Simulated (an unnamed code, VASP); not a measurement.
**HfO2 in VASP and in the unnamed code**

```
Hf O
1.0
    -0.80860    2.22365    2.22365
     2.22365   -0.80860    2.22365
     2.22365    2.22365   -0.80860
Hf O
1 2
Direct
  0.00000 0.00000 0.00000
  0.25000 0.25000 0.25000
  0.75000 0.75000 0.75000
```

Alike in both runs: task single point; functional r2SCAN; k mesh 8 × 8 × 8; occupations gaussian, width 0.05 eV; no spin polarisation.

|  | VASP | unnamed code |
| --- | --- | --- |
| version | VASP 6.6.1 | unnamed code |
| potentials or method | VASP PAW PBE potentials, release 64 (Hf_pv, O) | scalar-relativistic, plane waves, PAW |
| plane-wave cutoff (eV) | 520 | 500 |
| valence electrons in the cell | 22 | 38 |

```tsv
	VASP	unnamed code	unnamed code less VASP
gap on the k mesh at the Fermi level (eV)	2.00	1.67	-0.325
least direct gap on the mesh (eV)	2.14	1.85	-0.294
rms of the force components (eV/Å)	13.777	13.125	-0.6519
```

Atom by atom the forces differ by 0.652 eV/Å (rms over components). One of these differences is far larger than is usual between the two programs; its cause wasn't traced. The two sets of potentials don't hold the same shells in valence.

Caveats: the PAW data sets were made with another functional, which shifts forces and pressure a little (VASP); spin-orbit coupling is left out, which moves the levels of the heavy elements. r2SCAN opens gaps a little over a GGA but as a rule still falls short of measured ones. A k mesh can miss the band edges.

Cost of the runs:

- unnamed code: 6.5 s of wall time on 1 thread of an Arm Neoverse V1, started by `dft run input.yaml --threads 1 --pin off --max-ram 2560MiB --backend cpu --events-out ev --progress --plain --runs-dir out`.

Each run was timed once on a shared host, so it is rough. A time includes anything else that the run computed. The unnamed code was a development build.
